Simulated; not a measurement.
## BaCa2MgSi2O8 — field gradients at the nuclei

The cell is a Materials Project structure (computed, not necessarily an observed phase).

Space group P-3m1 (No. 164); a = 5.4981, c = 6.8558 Å, γ = 120.00°.

```
site  Wyckoff  site symmetry       x       y       z
  Ba       1a           -3m.  0.0000  0.0000  0.0000
  Ca       2d            3m.  0.3333  0.6667  0.6591
  Mg       1b           -3m.  0.0000  0.0000  0.5000
  Si       2d            3m.  0.3333  0.6667  0.2239
  O7       6i            .m.  0.1753  0.8247  0.3232
 O13       2d            3m.  0.3333  0.6667  0.9872
```

One atom of each set is listed.

Level of theory: DFT, PBE, plane waves and PAW, scalar-relativistic, 420 eV cutoff, Γ-centred 5×5×4 k-points, Fermi–Dirac smearing 0.02 eV.

V_zz is the principal component of the electric field gradient with the largest magnitude, η = (V_xx − V_yy)/V_zz and C_Q = eQV_zz/h.

Ba-137: I = 3/2, Q = 236.0 mb; Ca-43: I = 7/2, Q = -40.80 mb; ²⁵Mg: I = 5/2, Q = 199.4 mb; ¹⁷O: I = 5/2, Q = -25.58 mb. Quadrupole moments are those of Pyykkö's year-2017 table.

(1) Which values are expected at the nuclei?

Results:

(1) 

```tsv
site	atoms	first shell	V_xx, V_yy, V_zz (10²¹ V/m²)	η	C_Q (MHz)
Ba	1	12 O at 2.77–3.18 Å	7.05, 7.05, -14.10	0.00	-80.4
Ca	2	1 O at 2.25 Å; also 9 O at 2.75 Å	1.54, 1.54, -3.09	0.00	3.05
Mg	1	6 O at 2.06 Å	0.005, 0.005, -0.010	0.00	-0.048
Si	2	4 O at 1.62–1.65 Å	1.20, 1.20, -2.39	0.00	–
O7	6	1 Si at 1.65 Å, 1 Mg at 2.06 Å, angle 168°; also 3 Ca at 2.75 Å, 1 Ba at 2.77 Å	-1.34, -2.67, 4.01	0.33	-2.48
O13	2	1 Si at 1.62 Å, 1 Ca at 2.25 Å, angle 180°; also 3 Ba at 3.18 Å	-2.42, -2.42, 4.83	0.00	-2.99
```

An axis of threefold or higher order runs through Ba, Ca, Mg, Si and O13, so V_zz lies along it and η is zero. At O7 V_zz points along the line of its two bonds (within 5°).

Si has no stable isotope with a ground-state quadrupole moment in the table, so no C_Q is given.

Without spin–orbit coupling (the program notes it for Ba) the gradients can shift by some per cent, and by up to a factor of two, as the program warns.

Run time: the run behind this (14 atoms in its input) took 13 s of wall time on one thread of Intel Xeon 6975P-C (Granite Rapids). Command: `dft run input.yaml --threads 1 --pin off --max-ram 2560MiB --backend cpu --events-out ev --progress --plain --runs-dir out`. The host was shared, so the time is rough. The program was a development build.
